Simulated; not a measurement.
Runs of the program on LaNiC2. Symmetry: Amm2, No. 38, orthorhombic system. Conventional cell: a = 3.997 Å, b = 4.539 Å, c = 6.119 Å, α = 90.00°, β = 90.00°, γ = 90.00°. La (site symmetry mm2) is surrounded by 8 C at 2.80 to 2.83 Å and 6 Ni at 3.10 to 3.11 Å. Around Ni (site symmetry mm2) lie 4 C at 1.97 to 2.02 Å. C (site symmetry m) is surrounded by 1 C at 1.36 Å. The cell is a database's computed one.

```tsv
task	level	cell	points for each segment of the path	gap on the mesh (eV)	pressure (GPa)	moment (μB)	relaxed volume (Å³/atom)	largest force (eV/Å)
relaxation of cell and atoms	LDA	relaxed	-	-	0.0	0.00	13.17	-
relaxation of cell and atoms	revPBE+D4	relaxed	-	none	0.0	0.00	13.63	-
relaxation of cell and atoms	BLYP+D3(BJ)	relaxed	-	none	0.0	0.00	(b)	0.01
band structure	LDA	as given	14	none	-7.5	0.00	-	(a)
relaxation of cell and atoms	BLYP+D4	relaxed	-	-	0.0	0.00	14.02	0.01
```

Alike in all rows: potentials or basis built-in PAW; spin collinear, ferromagnetic start; k mesh 7 × 7 × 7; cutoff (eV) 420; smearing fermi-dirac 0.05 eV.

Problem. Fill in the values left out.

Solution. (a) 0.06; (b) 13.83.

Caveats: the PAW data sets come from PBE, with cores solved anew for the run's functional, which leaves a small shift of forces and pressure; the starting moments weren't kept; the plane-wave basis is chosen anew once the cell has moved, so the energies of steps on either side of that aren't comparable (some runs); pairwise dispersion overbinds metals, which lowers pressure and volume (some runs); spin-orbit coupling is left out, which moves the levels of the heavy elements (some runs).

A k mesh can miss the band edges, and the runs leave out spin-orbit coupling on La.

A gap of «none» marks a metal or a gap under the smearing width.

Runs at the PBE level aren't shown here.

Wall time of the runs with 4 atoms in the input: LDA band structure, 33 s; BLYP+D4 cell relaxation, 55 s; BLYP+D3(BJ) cell relaxation, 61 s; revPBE+D4 cell relaxation, 69 s; LDA cell relaxation, 1.8 min. They ran on 2 threads of Intel Xeon Platinum 8259CL (Skylake/Cascade Lake) or Intel Xeon Platinum 8488C (Sapphire Rapids). Launch command: `dft run input.yaml --threads 2 --pin off --max-ram 5632MiB --backend cpu --events-out ev --progress --plain --runs-dir out`. This isn't a like-for-like benchmark. The hosts were shared with other jobs. The program was a development build.
